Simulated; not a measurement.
# HfNCl: the cost of one run

Method: DFT PBE+D3(BJ), scalar-relativistic, plane waves, PAW.

## (1) The starting structure

It takes space group R-3m (No. 166, trigonal). Conventional cell: a = 3.565 Å, b = 3.565 Å, c = 28.569 Å, α = 90.00°, β = 90.00°, γ = 120.00°. Hf (site symmetry 3m) is surrounded by 4 N at 2.11 to 2.15 Å and 3 Cl at 2.74 Å. Around N (site symmetry 3m) lie 4 Hf at 2.11 to 2.15 Å. Around Cl (site symmetry 3m) lie 3 Hf at 2.74 Å.

As a file:

```cif
data_structure
_symmetry_space_group_name_H-M 'R-3m:H'
_symmetry_Int_Tables_number 166
_cell_length_a 3.5646
_cell_length_b 3.5646
_cell_length_c 28.5695
_cell_angle_alpha 90.000
_cell_angle_beta 90.000
_cell_angle_gamma 120.000
_cell_volume 314.38
loop_
_atom_site_label
_atom_site_type_symbol
_atom_site_symmetry_multiplicity
_atom_site_Wyckoff_symbol
_atom_site_fract_x
_atom_site_fract_y
_atom_site_fract_z
_atom_site_occupancy
Hf1 Hf 6 c 0.00000 0.00000 0.87876 1
N1 N 6 c 0.00000 0.00000 0.80344 1
Cl1 Cl 6 c 0.66667 0.33333 0.94193 1
```

It goes back to an entry of the Materials Project.

The cell is taken as given, not relaxed at this level.

## (2) The perfect supercell on the trajectory's mesh

input.yaml

```yaml
crystal:
  lattice:
    - [0.0, -6.1740456129, 0.0]
    - [5.3468803449, -3.0870228064, 0.0]
    - [0.0, -2.0580152043, 9.5231578063]
  atoms:
    - { symbol: Hf, position: [0.7879031967, 0.6666666667, 0.63629041] }
    - { symbol: Hf, position: [0.4545698633, 0.3333333333, 0.63629041] }
    - { symbol: Hf, position: [0.12123653, 1.0, 0.63629041] }
    - { symbol: Hf, position: [0.5454301367, 0.6666666667, 0.36370959] }
    - { symbol: Hf, position: [0.2120968033, 0.3333333333, 0.36370959] }
    - { symbol: Hf, position: [0.87876347, 1.0, 0.36370959] }
    - { symbol: "N", position: [0.8632251267, 0.6666666667, 0.41032462] }
    - { symbol: "N", position: [0.5298917933, 0.3333333333, 0.41032462] }
    - { symbol: "N", position: [0.19655846, 1.0, 0.41032462] }
    - { symbol: "N", position: [0.4701082067, 0.6666666667, 0.58967538] }
    - { symbol: "N", position: [0.1367748733, 0.3333333333, 0.58967538] }
    - { symbol: "N", position: [0.80344154, 1.0, 0.58967538] }
    - { symbol: Cl, position: [0.0580681167, 0.6666666667, 0.82579565] }
    - { symbol: Cl, position: [0.7247347833, 0.3333333333, 0.82579565] }
    - { symbol: Cl, position: [0.39140145, 0.0, 0.82579565] }
    - { symbol: Cl, position: [0.2752652167, 0.6666666667, 0.17420435] }
    - { symbol: Cl, position: [0.9419318833, 0.3333333333, 0.17420435] }
    - { symbol: Cl, position: [0.60859855, 1.0, 0.17420435] }
  symmetry: { detect: false }
basis:
  ecutwfc: 420
kpoints:
  mp_grid: { grid: [2, 2, 1], shift: [0.5, 0.5, 0.0] }
hamiltonian:
  xc: pbe
  dispersion: d3bj
scf:
  occupations: { method: gaussian, width: 0.1 }
output:
  forces: true
  stress: true
  eigenvalues: true
```

Command:

```
$ dft run input.yaml --threads 4 --pin off --max-ram 5120MiB --backend cpu --events-out ev --progress --plain --runs-dir out
```

Q: Estimate wall time and peak memory on 4 threads of Arm Neoverse N1, shared host.

About 5.8 s, with a peak of 0.74 GiB.
